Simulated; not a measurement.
The system is LuCuS2.

```
CELL_PARAMETERS angstrom
3.82995 0.00000 0.00000
-1.91498 3.31684 0.00000
0.00000 0.00000 6.06581
ATOMIC_POSITIONS crystal
Lu 0.33333 0.66667 0.00287
Cu 0.66667 0.33333 0.39768
S 0.00000 0.00000 0.26903
S 0.66667 0.33333 0.77343
```

The cell comes from a database or a generator and needn't be the stable form of this composition.

- Program: an electronic-structure code
- Task: single point
- Functional: PBE
- Potentials or basis: built-in PAW
- Cutoff: 420 eV (not typed: the program's choice for these potentials)
- k mesh: 8 × 8 × 5
- Occupations: fermi-dirac, width 0.05 eV
- Spin: no spin polarisation

On this cell: pressure 2.1 GPa; largest force 0.134 eV/Å; band gap on the k mesh 1.38 eV, indirect (least direct gap 1.87 eV).

The same run follows on a disturbed copy (atoms moved at random, drawn with an rms of 0.05 Å):

```
CELL_PARAMETERS angstrom
3.82995 0.00000 0.00000
-1.91498 3.31684 0.00000
0.00000 0.00000 6.06581
ATOMIC_POSITIONS crystal
Lu 0.32642 0.66023 0.99832
Cu 0.66999 0.33828 0.40267
S 0.01131 0.00705 0.26053
S 0.67193 0.34423 0.77184
```

Problem. What does the disturbed cell give?

Solution. The energy moves by +7.9 meV/atom; pressure 2.7 GPa; largest force 0.385 eV/Å; band gap on the k mesh 1.42 eV, indirect (least direct gap 1.93 eV).

Forces in eV/Å, atoms in the order of the input:
```
Lu   0.130  0.305  0.195
Cu   0.052  0.012 -0.325
S   -0.160 -0.077  0.341
S   -0.022 -0.240 -0.212
```

Stress tensor (GPa, compression positive):
```
 2.92  0.14 -0.09
 0.14  2.05  0.48
-0.09  0.48  3.12
```

Caveats: odd divisions of the mesh miss points on the zone boundary, where band edges often lie, so the gap on the mesh can be too wide; spin-orbit coupling is left out, which moves the levels of the heavy elements.

A k mesh can miss the band edges.

Run times: of two timed runs behind this (PBE single point; inputs of 4 atoms), the shorter needed 10 s of wall time and the longer 36 s, on 2 threads of Intel Xeon at 2.7 GHz. Launch command: `dft run input.yaml --threads 2 --pin off --max-ram 5120MiB --backend cpu --events-out ev --progress --plain --runs-dir out`. The hosts were shared, and the program was a development build.
